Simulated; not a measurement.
What is wrong with this input? (HgTe)

The input below was meant for crystalline HgTe, with PBEsol, plane waves and PAW.

```yaml
crystal:
  lattice:
    - [8.7975053746, 0.0, 0.0]
    - [-4.3987526873, 7.6188631443, 0.0]
    - [0.0, 0.0, 19.6969797251]
  atoms:
    - { symbol: Hg, position: [0.31614153, 0.31614153, 0.0] }
    - { symbol: Hg, position: [0.0, 0.68385847, 0.6666666667] }
    - { symbol: Hg, position: [0.68385847, 0.0, 0.3333333333] }
    - { symbol: Te, position: [0.48557095, 0.48557095, 0.5] }
    - { symbol: Te, position: [0.0, 0.51442905, 0.1666666667] }
    - { symbol: Te, position: [0.51442905, 0.0, 0.8333333333] }
basis:
  ecutwfc: 420
kpoints:
  mp_grid: { grid: [3, 3, 1] }
hamiltonian:
  xc: pbesol
scf:
  occupations: { method: gaussian, width: 0.1 }
  max_iter: 53
output:
  forces: true
  stress: true
  eigenvalues: true
```

Command:

```bash
dft run input.yaml --threads 1 --pin off --max-ram 2560MiB --backend cpu --events-out ev --progress --plain --runs-dir out
```

Output, shortened (HF is the Harris–Foulkes energy, dr2 the density residual in eV):

```text
Pseudopotential: Hg, paw, valence charge 20, recommended cutoff 420 eV (normal)
Pseudopotential: Te, paw, valence charge 16, recommended cutoff 420 eV (normal)
Crystal: 6 atoms, lattice volume = 1320.229 Å³
Basis set: ecut = 420 eV, 25715 PW (Γ), exchange–correlation on 120×120×270 points (8 copies of the dense FFT grid, shifted against one another)
Bands: 65, of which v1, the nominal top of the filled ones, is band 54 counted from 1 (53 counted from 0)
Symmetry: 6 space group operations
Space group: P3121 (ITA 152), of the structure as read, at distance tolerance 1.1e-4 Å
k-points: 3 of 9 (time reversal used)
PAW frozen core: Hg, regenerated for the run's functional, and the local potential with it (the file was generated under x = pbe(κ = 0.804, μ = 0.2195), c = pbe(β = 0.0667))
PAW frozen core: Te, regenerated for the run's functional, and the local potential with it (the file was generated under x = pbe(κ = 0.804, μ = 0.2195), c = pbe(β = 0.0667))
Initial density: superposition of atomic densities, corrected by the library's trained network
SCF iter   1: HF=-61696.900475 eV  Δρ=6.20e-4  dr2=2.35e-3
SCF iter   2: HF=-61696.901552 eV  Δρ=3.60e-4  dr2=2.65e-3
SCF iter   3: HF=-61696.901587 eV  Δρ=7.21e-4  dr2=9.44e-3  recentre
SCF iter   4: HF=-61696.901003 eV  Δρ=2.45e-4  dr2=1.24e-3
   ...
SCF iter  10: HF=-61696.901125 eV  Δρ=2.55e-5  dr2=1.18e-5  recentre
SCF iter  11: HF=-61696.901124 eV  Δρ=4.35e-6  dr2=3.62e-7
SCF iter  12: F=-61696.901124 eV  HF=-61696.901124 eV  Δρ=1.12e-6  dr2=2.27e-8
SCF 1 converged in 12 iterations: F = -61696.901124 eV  dr2 = 2.27e-8
SCF converged after 12 iterations
Free energy (F): -61696.901124 eV
E sigma→0 (E₀):  -61696.674189 eV
Entropy (-TS):   -0.453870 eV (-75.645 meV/atom)
Fermi energy:    -3.871930 eV
--- Forces (eV/Å), atoms counted from 1 ---
  atom   1  Hg    -0.00217161    -0.00376134     0.00000000
  atom   2  Hg    -0.00217161     0.00376134    -0.00000000
  atom   3  Hg     0.00434322     0.00000000     0.00000000
  atom   4  Te     0.01940932     0.03361792     0.00000000
  atom   5  Te     0.01940932    -0.03361792     0.00000000
  atom   6  Te    -0.03881864     0.00000000     0.00000000
--- Stress (GPa, compression-positive) ---
       -0.046117       0.000000       0.000000
        0.000000      -0.046117       0.000000
        0.000000       0.000000      -0.059675
  P = ⅓ Tr σ = -0.0506 GPa (-0.506 kbar)
```

**Question.** The run finished without an error. What is wrong all the same?

**Answer.** The fault is lattice vectors in bohr read as angstrom. Every length is 1.89 times too long, so the atoms are nearly free. The cure is the vectors in angstrom.

Fix (which also takes the mesh and smearing and iteration limit of the reference run):

```diff
 crystal:
   lattice:
-    - [8.7975053746, 0.0, 0.0]
-    - [-4.3987526873, 7.6188631443, 0.0]
-    - [0.0, 0.0, 19.6969797251]
+    - [4.6554375016, 0.0, 0.0]
+    - [-2.3277187508, 4.0317271421, 0.0]
+    - [0.0, 0.0, 10.42318864]
 kpoints:
-  mp_grid: { grid: [3, 3, 1] }
+  mp_grid: { grid: [6, 6, 4] }
 scf:
-  occupations: { method: gaussian, width: 0.1 }
-  max_iter: 53
+  occupations: { method: gaussian, width: 0.02 }
```

The mended run converges, with a pressure of -1.70 GPa, a largest force of 0.032 eV/Å, a gap on the mesh of 0.61 eV. The faulty run's energy lay 2.07 eV per atom higher.

The mended run took 34 s on 1 thread of Intel(R) Xeon(R) Platinum 8259CL CPU @ 2.50GHz (Skylake/Cascade Lake) (shared host), peak memory 0.57 GiB.

This form isn't the usual stable structure of the compound.